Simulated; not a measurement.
## Energy landscape near a Be₂Ag structure

Level of theory: DFT PBE, scalar-relativistic, plane waves, PAW.

Plane waves to 420 eV, a k mesh through Γ of 10×10×10 on the computed 6-atom cell and Gaussian smearing (0.10 eV); no spin polarisation.

Reference cell:

```
CELL_PARAMETERS angstrom
0.00000 3.14350 3.14350
3.14350 0.00000 3.14350
3.14350 3.14350 0.00000
ATOMIC_POSITIONS crystal
Be 0.12500 0.12500 0.12500
Be 0.62500 0.12500 0.12500
Be 0.12500 0.12500 0.62500
Be 0.12500 0.62500 0.12500
Ag 0.50000 0.50000 0.50000
Ag 0.75000 0.75000 0.75000
```

Each variant moves atoms of this cell by the vectors given, if any (Å), and then applies a symmetric strain (tensor components, Cartesian axes). The reference cell isn't relaxed at this level. Energies are per atom at zero smearing, counted from the reference cell. Pressure is positive in compression.

1. strain (xx yy zz yz xz xy, %) 0.76 0.76 0.76 0.00 0.00 0.00
2. strain (xx yy zz yz xz xy, %) -2.09 -2.10 -5.09 1.49 -0.62 -0.08; moves: Be1 (-0.013, -0.039, -0.025); Be2 (-0.023, 0.006, -0.002); Be3 (-0.013, 0.004, -0.007); Be4 (-0.002, 0.006, 0.011); Ag5 (0.037, 0.013, 0.015); Ag6 (0.014, 0.009, 0.007)
3. strain (xx yy zz yz xz xy, %) 0.91 0.91 0.91 0.00 0.00 0.00
4. strain (xx yy zz yz xz xy, %) 2.76 2.76 2.76 0.00 0.00 0.00
5. strain (xx yy zz yz xz xy, %) 0.91 -1.93 -2.25 0.00 0.28 0.00; moves: Ag5 (0.000, 0.260, 0.000); Ag6 (0.000, -0.260, 0.000)
6. strain (xx yy zz yz xz xy, %) 2.68 2.68 2.68 0.00 0.00 0.00
7. strain (xx yy zz yz xz xy, %) 4.17 4.17 4.17 0.00 0.00 0.00
8. strain (xx yy zz yz xz xy, %) 2.53 2.53 2.53 0.00 0.00 0.00
9. strain (xx yy zz yz xz xy, %) -3.65 -0.14 -2.62 0.05 0.40 0.69; moves: Be1 (0.048, -0.084, -0.090); Be2 (0.082, 0.050, 0.045); Be3 (-0.002, -0.002, 0.098); Be4 (-0.036, 0.024, 0.028); Ag5 (-0.066, 0.053, -0.095); Ag6 (-0.027, -0.043, 0.014)
10. strain (xx yy zz yz xz xy, %) 4.96 4.96 4.96 0.00 0.00 0.00
11. strain (xx yy zz yz xz xy, %) -3.54 -3.54 -3.54 0.00 0.00 0.00

The reference cell has pressure 8.23 GPa, largest force 0.000 eV/Å and gap none (metal).

| result | ΔE (meV/atom) | P (GPa) | largest force (eV/Å) |
| --- | --- | --- | --- |
| A | -9.6 | 4.71 | 0.00 |
| B | -13.5 | -2.16 | 0.00 |
| C | 128.0 | 23.28 | 2.14 |
| D | 2.9 | -7.19 | 0.00 |
| E | 16.6 | -9.20 | 0.00 |
| F | -12.7 | -2.69 | 0.00 |
| G | -10.9 | 4.06 | 0.00 |
| H | 111.7 | 27.26 | 0.58 |
| I | 191.8 | 22.26 | 3.82 |
| J | 120.3 | 30.07 | 0.00 |
| K | -12.3 | -2.95 | 0.00 |

(1) Which variant gave which result?

Results:

(1) A is 1, B is 8, C is 9, D is 7, E is 10, F is 6, G is 3, H is 2, I is 5, J is 11, K is 4. The pressure falls as the cell grows: from the smallest volume to the largest the variants are 11, 2, 9, 5, 1, 3, 8, 6, 4, 7, 10.

Timing: 12 timed runs behind this (PBE single point; inputs of 6 atoms) needed 3 to 65 s of wall time each (median 3.9 s), on one thread (processor not recorded). The program was a development build.
